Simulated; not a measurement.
## ZnSe (F-43m), generalised stacking fault

The calculation used DFT r2SCAN, scalar-relativistic, plane waves, PAW. Settings: plane waves to 500 eV, k-mesh 8×8×3 (Γ-centred), Gaussian smearing 0.05 eV. No spin polarisation. Energies are free energies at this smearing, counted from the undisturbed cell; pressure is positive in compression.

The undisturbed cell (relaxed at this level):

```yaml
crystal:
  lattice:
    - [2.83295, -2.83295, 0.00000]
    - [2.83295, 0.00000, -2.83295]
    - [5.66589, 5.66589, 5.66589]
  atoms:
    - { symbol: Zn, position: [0.00000, 0.00000, 0.79170] }
    - { symbol: Zn, position: [0.33333, 0.33333, 0.45837] }
    - { symbol: Zn, position: [0.66667, 0.66667, 0.12503] }
    - { symbol: Se, position: [0.66667, 0.66667, 0.87503] }
    - { symbol: Se, position: [0.00000, 0.00000, 0.54170] }
    - { symbol: Se, position: [0.33333, 0.33333, 0.20837] }
```

The cut lies on the cell's a–b face, a (1 -1 1) plane (indices in the standard cell, whose axes needn't be the Cartesian ones shown) of area 13.90 Å², between layers 2.45 Å apart. Vector c is tilted by f times 1·a + 0·b (length 4.006 Å) with the atoms' Cartesian places fixed: one unrelaxed fault a cell.

```tsv
f	γ (mJ/m²)	shear traction, the slope of γ along the slip (GPa)	gap on the mesh (eV)
0.0000	0	0.0	1.87
0.1000	54	2.7	1.74
0.2000	222	5.6	1.57
0.3000	487	7.2	1.37
0.4000	753	5.4	1.18
0.5000	869	0.0	?
```

By symmetry 0.6000 repeats 0.4000, 0.8000 repeats 0.2000 in energy, with the opposite slope along the path.

Give the withheld values.

gap on the mesh (eV) at f = 0.5000: 1.10.

Cost: 6 runs of about 13 core-minutes in all, on Arm Neoverse V2 (shared hosts).